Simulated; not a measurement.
# ZrSeS: one contact scaled

The task here is to estimate one member of a computed series from the others.

Program: an electronic-structure code. Level of theory: DFT PBE, with the methods named in each step. These are calculated values, not measurements.

1 further run of the same task is left out (it didn't finish).

### The starting structure

Symmetry: P3m1, No. 156, trigonal system. The conventional cell has a = 3.750 Å, b = 3.750 Å, c = 6.235 Å, α = 90.00°, β = 90.00°, γ = 120.00°. Around Zr (site symmetry 3m) lie 3 S at 2.57 Å and 3 Se at 2.70 Å. Se (site symmetry 3m) has 3 Zr at 2.70 Å as nearest neighbours. Around S (site symmetry 3m) lie 3 Zr at 2.57 Å.

As a file:

```cif
data_structure
_symmetry_space_group_name_H-M 'P3m1'
_symmetry_Int_Tables_number 156
_cell_length_a 3.7500
_cell_length_b 3.7500
_cell_length_c 6.2348
_cell_angle_alpha 90.000
_cell_angle_beta 90.000
_cell_angle_gamma 120.000
_cell_volume 75.93
loop_
_atom_site_label
_atom_site_type_symbol
_atom_site_symmetry_multiplicity
_atom_site_Wyckoff_symbol
_atom_site_fract_x
_atom_site_fract_y
_atom_site_fract_z
_atom_site_occupancy
Zr1 Zr 1 a 0.00000 0.00000 0.01251 1
Se1 Se 1 c 0.66667 0.33333 0.75338 1
S1 S 1 b 0.33333 0.66667 0.23411 1
```

The file gives the conventional cell by its symmetry; the runs use the cell typed in the input.

Atoms are numbered in the order of the input: Zr1, Se2, S3.

Set-up of the first run:

input.yaml

```yaml
crystal:
  lattice:
    - [3.7500238339, 0.0, 0.0]
    - [-1.8750119169, 3.2476159049, 0.0]
    - [0.0, 0.0, 6.2348208942]
  atoms:
    - { symbol: Zr, position: [0.0, 0.0, 0.01250955] }
    - { symbol: Se, position: [0.6666666667, 0.3333333333, 0.75337843] }
    - { symbol: S, position: [0.3333333333, 0.6666666667, 0.23411203] }
kpoints:
  mp_grid: { grid: [7, 7, 4] }
scf:
  occupations: { method: fermi_dirac, width: 0.03 }
hamiltonian:
  xc: pbe
  pseudopotentials: { kind: all_electron, lapw: { basis_error: 0.001 } }
output:
  forces: true
  stress: true
  eigenvalues: true
  populations: true
```

On the command line:

```
$ dft run input.yaml --threads 1 --pin off --max-ram 3072MiB --backend cpu --events-out ev --progress --plain --runs-dir out
```

Among the steps run: The bond as given, LAPW; Shortest bond scaled by 1, crystal datasets; Shortest bond scaled by 1.1, LAPW; Shortest bond scaled by 0.82, LAPW; Shortest bond scaled by 0.76, LAPW; Shortest bond scaled by 0.58, norm-conserving.

One table of the session follows, with a row left open; its other results are not shown here.

| method | length (Å) | force along the bond (eV/Å) | pressure (GPa) | largest force (eV/Å) |
| --- | --- | --- | --- | --- |
| LAPW | 1.952 | 13.874 | 18.23 | 14.033 |
| LAPW | 2.106 | 7.107 | 9.88 | 7.234 |
| LAPW | 2.568 | -0.022 | 0.54 | 0.126 |
| LAPW | 2.825 | -0.760 | -0.10 | 1.315 |
| PAW | 1.490 | 75.770 | 77.98 | 76.061 |
| PAW | 1.952 | 13.892 | 18.24 | 14.051 |
| PAW | 2.106 | 7.110 | 9.87 | 7.237 |
| PAW | 2.568 | -0.022 | 0.53 | 0.125 |
| PAW | 2.825 | -0.760 | -0.11 | 1.315 |
| PAW (partial_waves polarizable) | 1.490 | 75.768 | 77.98 | 76.059 |
| crystal datasets | 2.568 | -0.022 | 0.54 | 0.127 |
| norm-conserving | 1.490 | ? | ? | ? |

**Question.** Estimate the row for norm-conserving, 1.490.

The run gave: force along the bond (eV/Å): 74.556; pressure (GPa): 76.71; largest force (eV/Å): 74.845. In the column «force along the bond (eV/Å)» it lies between PAW, 1.952 (13.892) and PAW (partial_waves polarizable), 1.490 (75.768).

Caveats from the session: Rows by PAW come from runs of the same series that aren't printed here. Warnings in the runs' records: gradients without spin orbit, crystal datasets made.

Timing: 12 timed runs behind this (inputs of 3 atoms) took 9.7 s to 2.8 min of wall time each (median 19 s), on one thread of Arm Neoverse V1. The hosts were shared with other jobs. The program was a development build.
